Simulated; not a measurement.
# Equation of state of TbO2 under PBEsol

```
CELL_PARAMETERS angstrom
0.00000 2.61000 2.61000
2.61000 0.00000 2.61000
2.61000 2.61000 0.00000
ATOMIC_POSITIONS crystal
Tb 0.00000 0.00000 0.00000
O 0.75000 0.75000 0.75000
O 0.25000 0.25000 0.25000
```

The cell was scaled at fixed shape and fractions and run with an electronic-structure code, all-electron LAPW, scalar-relativistic; PBEsol, k mesh 9 × 9 × 9 on the cell of 3 atoms, fermi-dirac occupations of 0.05 eV, collinear spin, ferromagnetic start, no spin-orbit coupling. Energies are those that the program minimises, any entropy of the smearing included. The magnetic state is the one that the start led to, which needn't be the lowest. Plain semilocal runs treat an open f shell poorly.

```csv
V (Å³/atom),energy over the lowest row (meV/atom)
11.1419,51.07
11.3789,?
11.6160,11.81
11.8531,2.84
12.0901,0.00
12.3272,2.65
12.5642,10.23
```

Q: Fit the third-order Birch-Murnaghan form, give V0, B0 and B′, and predict the energy left open.

A: With y = (V0/V)^(2/3), E = E0 + (9 V0 B0/16) [(y - 1)³ B′ + (y - 1)² (6 - 4y)]. Least squares through the rows shown give V0 = 12.0899 Å³/atom, E0 = 0.00 meV, B0 = 189.2 GPa (1 eV/Å³ = 160.218 GPa) and B′ = 4.57, with a largest miss of 0.01 meV. At V = 11.3789 the form with these constants gives 27.63 meV; the run gave 27.62 meV an atom.

A run of the PBEsol equation of state behind this (3 atoms in its input) took 2.8 min on 4 threads of Intel Xeon Platinum 8375C (Ice Lake). The host was shared, and the program was a development build.
